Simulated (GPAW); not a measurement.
# LaTe (Fm-3m) in GPAW: a series of runs, part 2 of 2

GPAW 26.7.0. Earlier steps stand in the parts before.

## Step 4: Single point, PBE

run.py reads:

```python
from ase.dft.bandgap import bandgap
from ase.io import read, write
from ase.units import GPa
from gpaw import GPAW, PW

atoms = read('POSCAR')

calc = GPAW(mode=PW(800),
            xc='PBE',
            kpts={'size': (7, 7, 7), 'gamma': True},
            occupations={'name': 'methfessel-paxton', 'order': 0, 'width': 0.016},
            nbands=21,
            convergence={'density': 1e-05, 'energy': 1e-05},
            maxiter=150,
            txt='gpaw.txt')
atoms.calc = calc
energy = atoms.get_potential_energy()
forces = atoms.get_forces()
stress = atoms.get_stress()
calc.write('gs.gpw')
write('result.traj', atoms)
print(f'Energy: {energy:.6f} eV')
print('Forces (eV/A):')
print(forces.round(4))
print('Stress (GPa):', (stress / GPa).round(3))
print('Fermi level:', round(calc.get_fermi_level(), 4), 'eV')
print(f'Gap: {bandgap(calc)[0]:.4f} eV, direct: {bandgap(calc, direct=True)[0]:.4f} eV')
```

POSCAR reads:

```
LaTe
1.0
    0.0000000000      3.2180000000      3.2180000000
    3.2180000000      0.0000000000      3.2180000000
    3.2180000000      3.2180000000      0.0000000000
La Te
1 1
Direct
    0.0000000000      0.0000000000      0.0000000000
    0.5000000000      0.5000000000      0.5000000000
```

Potentials or basis: GPAW PAW data sets (gpaw-data 1.2.1), pw.

On the command line:

```
$ OMP_NUM_THREADS=1 python run.py
```

gpaw.txt:

```text
__  _  _
 | _ |_)|_||  |
 |__||  | ||/\| - 26.7.0

Input parameters:
  mode=PW(ecut=800.0),
  convergence={'density': 1e-05, 'energy': 1e-05},
  kpts=MonkhorstPack(size=(7, 7, 7), gamma=True),
  maxiter=150,
  nbands=21,
  occupations=Occupations(name='methfessel-paxton', order=0, width=0.016),
  xc=XC(name='PBE')

Diagonalizing LCAO Hamiltonian
Converting LCAO to pw mode

                 Te

       La

Atoms  # Å, Bohr magnetons
|   | symbol |        x |        y |        z |    initial magnetic moments |
|---|--------|----------|----------|----------|-----------------------------|
| 0 |     La | 0.000000 | 0.000000 | 0.000000 | ( 0.0000,  0.0000,  0.0000) |
| 1 |     Te | 3.218000 | 3.218000 | 3.218000 | ( 0.0000,  0.0000,  0.0000) |

Unit cell  # Å
| periodic |        x |        y |        z |  lengths |    angles |
|----------|----------|----------|----------|----------|-----------|
|      yes | 0.000000 | 3.218000 | 3.218000 | 4.550939 | 60.000000 |
|      yes | 3.218000 | 0.000000 | 3.218000 | 4.550939 | 60.000000 |
|      yes | 3.218000 | 3.218000 | 0.000000 | 4.550939 | 60.000000 |

Number of symmetries: 48
Symmetry operations  # r_c * U_cc + t_c -> r_c
|    | kind |            matrix            |
|----|------|------------------------------|
|  0 |  σ   |  1, 0, 0,  1, 0,-1,  1,-1, 0 |
|  1 |  C2  |  1, 0, 0,  1,-1, 0,  1, 0,-1 |
|  2 |  E   |  1, 0, 0,  0, 1, 0,  0, 0, 1 |
|  3 |  σ   |  1, 0, 0,  0, 0, 1,  0, 1, 0 |
|  4 |  C4  |  1, 0,-1,  1, 0, 0,  1,-1, 0 |
|  5 |  S6  |  1, 0,-1,  1,-1, 0,  1, 0, 0 |
|  6 |  σ   |  1, 0,-1,  0, 1,-1,  0, 0,-1 |
|  7 |  C3  |  1, 0,-1,  0, 0,-1,  0, 1,-1 |
|  8 |  S6  |  1,-1, 0,  1, 0, 0,  1, 0,-1 |
|  9 |  C4  |  1,-1, 0,  1, 0,-1,  1, 0, 0 |
| 10 |  C3  |  1,-1, 0,  0,-1, 1,  0,-1, 0 |
| 11 |  σ   |  1,-1, 0,  0,-1, 0,  0,-1, 1 |
| 12 |  σ   |  0, 1, 0,  1, 0, 0,  0, 0, 1 |
| 13 |  C4  |  0, 1, 0,  0, 1,-1, -1, 1, 0 |
| 14 |  C3  |  0, 1, 0,  0, 0, 1,  1, 0, 0 |
| 15 |  S6  |  0, 1, 0, -1, 1, 0,  0, 1,-1 |
| 16 |  C2  |  0, 1,-1,  1, 0,-1,  0, 0,-1 |
| 17 |  σ   |  0, 1,-1,  0, 1, 0, -1, 1, 0 |
| 18 |  S4  |  0, 1,-1,  0, 0,-1,  1, 0,-1 |
| 19 |  C4  |  0, 1,-1, -1, 1, 0,  0, 1, 0 |
| 20 |  C3  |  0, 0, 1,  1, 0, 0,  0, 1, 0 |
| 21 |  σ   |  0, 0, 1,  0, 1, 0,  1, 0, 0 |
| 22 |  S6  |  0, 0, 1,  0,-1, 1, -1, 0, 1 |
| 23 |  C4  |  0, 0, 1, -1, 0, 1,  0,-1, 1 |
| 24 |  S4  |  0, 0,-1,  1, 0,-1,  0, 1,-1 |
| 25 |  C3  |  0, 0,-1,  0, 1,-1,  1, 0,-1 |
| 26 |  C2  |  0, 0,-1,  0,-1, 0, -1, 0, 0 |
| 27 |  S6  |  0, 0,-1, -1, 0, 0,  0,-1, 0 |
| 28 |  S4  |  0,-1, 1,  1,-1, 0,  0,-1, 0 |
| 29 |  C4  |  0,-1, 1,  0, 0, 1, -1, 0, 1 |
| 30 |  C2  |  0,-1, 1,  0,-1, 0,  1,-1, 0 |
| 31 |  σ   |  0,-1, 1, -1, 0, 1,  0, 0, 1 |
| 32 |  C3  |  0,-1, 0,  1,-1, 0,  0,-1, 1 |
| 33 |  S6  |  0,-1, 0,  0, 0,-1, -1, 0, 0 |
| 34 |  S4  |  0,-1, 0,  0,-1, 1,  1,-1, 0 |
| 35 |  C2  |  0,-1, 0, -1, 0, 0,  0, 0,-1 |
| 36 |  C2  | -1, 1, 0,  0, 1, 0,  0, 1,-1 |
| 37 |  S6  | -1, 1, 0,  0, 1,-1,  0, 1, 0 |
| 38 |  S4  | -1, 1, 0, -1, 0, 1, -1, 0, 0 |
| 39 |  C3  | -1, 1, 0, -1, 0, 0, -1, 0, 1 |
| 40 |  S6  | -1, 0, 1,  0, 0, 1,  0,-1, 1 |
| 41 |  C2  | -1, 0, 1,  0,-1, 1,  0, 0, 1 |
| 42 |  C3  | -1, 0, 1, -1, 1, 0, -1, 0, 0 |
| 43 |  S4  | -1, 0, 1, -1, 0, 0, -1, 1, 0 |
| 44 |  C2  | -1, 0, 0,  0, 0,-1,  0,-1, 0 |
| 45 |  i   | -1, 0, 0,  0,-1, 0,  0, 0,-1 |
| 46 |  σ   | -1, 0, 0, -1, 1, 0, -1, 0, 1 |
| 47 |  C2  | -1, 0, 0, -1, 0, 1, -1, 1, 0 |

BZ-sampling:
  Number of BZ points: 343
  Number of IBZ points: 20

  Monkhorst-Pack size: [7, 7, 7]
  Monkhorst-Pack shift: [0, 0, 0]

K-points  # in reciprocal-cell coordinates
|     |                                coordinates |     weight |
|-----|--------------------------------------------|------------|
|   0 | (  0.00000000,   0.00000000,   0.00000000) | 0.00291545 |
|   1 | (  0.14285714,   0.14285714,   0.00000000) | 0.01749271 |
|   2 | (  0.14285714,   0.14285714,   0.14285714) | 0.02332362 |
|   3 | (  0.28571429,   0.14285714,   0.14285714) | 0.03498542 |
|   4 | (  0.28571429,   0.28571429,   0.00000000) | 0.01749271 |
|   5 | (  0.28571429,   0.28571429,   0.14285714) | 0.06997085 |
|   6 | (  0.28571429,   0.28571429,   0.28571429) | 0.02332362 |
|   7 | (  0.42857143,  -0.28571429,  -0.28571429) | 0.03498542 |
|   8 | (  0.42857143,   0.28571429,  -0.42857143) | 0.13994169 |
|   9 | (  0.42857143,   0.28571429,  -0.28571429) | 0.06997085 |
| ... |                                            |            |
|  19 | (  0.42857143,   0.42857143,   0.42857143) | 0.02332362 |

Plane wave coefficients: 3479
Cutoff: 800.0 eV

Spin-components: 1 (collinear spins)
Bands:           21
Projectors:      13
Spin-degeneracy: 2
Datatype:        complex128

Parallelization:
  kpt:    1
  domain: 1
  band:   1

Density:
  Valence electrons: 17.0
  Components: 1
  Grid points: [30 30 30]
  Charge: 0.0  # |e|

Potential:
  Grid points: [30 30 30]

species:
  La:
    name:    Lanthanum
    Z:       57.0
    valence: 11
    core:    46
    charge:  0.0  # [|e|]
    compensation charges:
      type: gauss
      rc: 0.35  # [Å]
      lmax: 2
    cutoffs:
      filter: 1.17  # [Å]
      core: 2.19  # [Å]
    projectors
    | kind |    occ | energy [eV] | rcut [Å] |
    |------|--------|-------------|----------|
    |   5s |  2.000 |     -38.923 |    1.164 |
    |   6s |  2.000 |      -3.679 |    1.164 |
    |   5p |  6.000 |     -22.400 |    1.164 |
    |   6p |  0.000 |      -1.352 |    1.164 |
    |   5d |  1.000 |      -3.090 |    1.164 |
    |   4f |  0.000 |      -4.340 |    1.164 |
    |    d |        |      24.122 |    1.164 |
    |    f |        |      22.872 |    1.164 |

    Using partial waves for La as LCAO basis

  Te:
    name:    Tellurium
    Z:       52.0
    valence: 6
    core:    46
    charge:  0.0  # [|e|]
    compensation charges:
      type: gauss
      rc: 0.36  # [Å]
      lmax: 2
    cutoffs:
      filter: 2.09  # [Å]
      core: 3.17  # [Å]
    projectors
    | kind |    occ | energy [eV] | rcut [Å] |
    |------|--------|-------------|----------|
    |   5s |  2.000 |     -15.089 |    1.180 |
    |   5p |  4.000 |      -5.955 |    1.196 |
    |    s |        |      12.123 |    1.180 |
    |    p |        |      21.256 |    1.196 |
    |    d |        |       0.000 |    1.238 |

    Using partial waves for Te as LCAO basis

Reference energy: -415903.806155  # eV

eigensolver:
  PPCG
  Converge bands: occupied
  niter=2

density mixing:
  MSR1-Mixer
  Pratt-step length: 0.05
  Maximum mixing coefficient: 0.75
  Old densities: 10
  SVD Regularization: 0.005
  Good broyden scale: 1.0
  Trust region scale: 1.0
  Backstep threshold: 4.0
  History deletion threshold: 6.0
  Fourier metric: weight=20.0, sigma=0.015

occupation numbers:
  Methfessel-Paxton:
    width: 0.0160  # eV
    order: 0

poisson solver:
  ecut: 6400.0  # eV

xc functional:
  name: PBE with 2 nearest neighbor stencil

convergence criteria:
- Maximum integral of absolute [dens]ity change: 1e-05 electrons / valence electron
- Maximum [total energy] change in last 3 cyles: 1e-05 eV / valence electron
- Maximum integral of absolute [eigenst]ate change: 4e-08 eV^2 / valence electron
maximum number of iterations: 150

SCF iterations
|iter     | |      energy | eigst |  dens |
|---------|-|-------------|-------|-------|
|iter:   1| |  -11.090349 | -0.28 |       |
|iter:   2| |  -11.092283 | -2.57 | -1.39 |
|iter:   3| |  -11.104716 | -2.17 | -1.41 |
|iter:   4| |  -11.103582 | -2.90 | -1.89 |
|iter:   5| |  -11.102733 | -3.53 | -2.16 |
|iter:   6| |  -11.102766 | -5.05 | -2.91 |
|iter:   7| |  -11.102766c| -6.56 | -3.82 |
|iter:   8| |  -11.102766c| -7.51c| -4.44 |
|iter:   9| |  -11.102766c| -8.17c| -4.95 |
|iter:  10| |  -11.102766c| -8.31c| -5.89c|

Converged in 10 steps
Energy contributions relative to reference atoms: (reference = -415903.806155)

Energy contributions:
  Kinetic:          25.745852
  Coulomb:         -22.656031
  Zero:             -0.384098
  External:          0.000000
  Xc:              -13.808171
  Entropy:          -0.000636
  Spinorbit:         0.000000
  ----------------------------
  Free energy:     -11.103084
  Extrapolated:    -11.102766

dipole moment: (-41.064620, -41.064620, -41.064620)  # |e|*Ang

Fermi level: 9.381
Eigenvalues  # (at kpt = [0.000, 0.000, 0.000])
| band index |      eig [eV] | occ [0-2] |
|------------|---------------|-----------|
|          0 |       -24.196 |     2.000 |
|        ... |               |           |
|          3 |        -7.856 |     2.000 |
|          4 |        -3.031 |     2.000 |
|          5 |         6.961 |     2.000 |
|          6 |         6.961 |     2.000 |
|          7 |         6.961 |     2.000 |
|          8 |         9.266 |     2.000 |
[... 8 lines left out ...]
|         17 |        10.873 |     0.000 |
|         18 |        11.254 |     0.000 |
|        ... |               |           |
|         20 |        11.254 |     0.000 |

No gap
No difference between direct/indirect transitions

Forces  # eV/Ang
|        x |       y |        z |
|----------|---------|----------|
| -0.00000 | 0.00000 | -0.00000 |  # La   0
|  0.00000 | 0.00000 | -0.00000 |  # Te   1

Stress tensor  # eV/Ang^3
|         x |         y |         z |
|-----------|-----------|-----------|
| -0.008074 |  0.000000 |  0.000000 |
|  0.000000 | -0.008074 |  0.000000 |
|  0.000000 |  0.000000 | -0.008074 |

# Writing to gs.gpw (mode='')
```

Hardware: 1 thread of Arm Neoverse V1, shared host.

What came out:

| Quantity | Value |
| --- | --- |
| Free energy | -11.1031 eV |
| Pressure | 1.3 GPa |
| Band gap on the k mesh | none (metal or under the smearing width) |

Caveat: one-centre terms of the f shell are cut off.

## Step 5: Summary

```tsv
smearing	gap on the mesh (eV)	pressure (GPa)
gaussian 0.014 eV	none	1.3
gaussian 0.015 eV	none	1.3
gaussian 0.016 eV	none	1.3
```

Alike in all rows: task single point; level PBE; potentials or basis GPAW PAW data sets (gpaw-data 1.2.1), pw; no spin polarisation; cell as given; k mesh 7 × 7 × 7; cutoff (eV) 800.

Every run on the cell as given and a fine mesh finds a metal.

Caveats: one-centre terms of the f shell are cut off.

Absolute energies hang on the potentials; compare differences alone.
